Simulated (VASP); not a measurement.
Crystal: Zr.

```xyz
1
Lattice="-1.8100 1.8100 1.8100 1.8100 -1.8100 1.8100 1.8100 1.8100 -1.8100" Properties=species:S:1:pos:R:3 pbc="T T T"
Zr    0.0000    0.0000    0.0000
```

This isn't the form of Zr at room conditions, which is hcp.

Base run:

- Program: VASP 6.6.1
- Functional: rSCAN
- Potentials or basis: VASP PAW PBE potentials, release 64 (Zr_sv)
- Cutoff: 520 eV
- k mesh: 10 × 10 × 10
- Occupations: fermi-dirac, width 0.05 eV
- Spin: no spin polarisation

Its results: pressure -3.2 GPa.

The run is repeated on the same cell with these changes: functional from rSCAN to SCAN. What comes out?

Pressure -3.7 GPa.

Caveats: the PAW data sets were made with another functional, which shifts forces and pressure a little.

Wall time of the runs: rSCAN band structure, 42 s; SCAN band structure, 66 s. They ran on one MPI rank of Intel Xeon 6975P-C (Granite Rapids). Each time covers all that its run computed. The hosts were shared with other jobs.
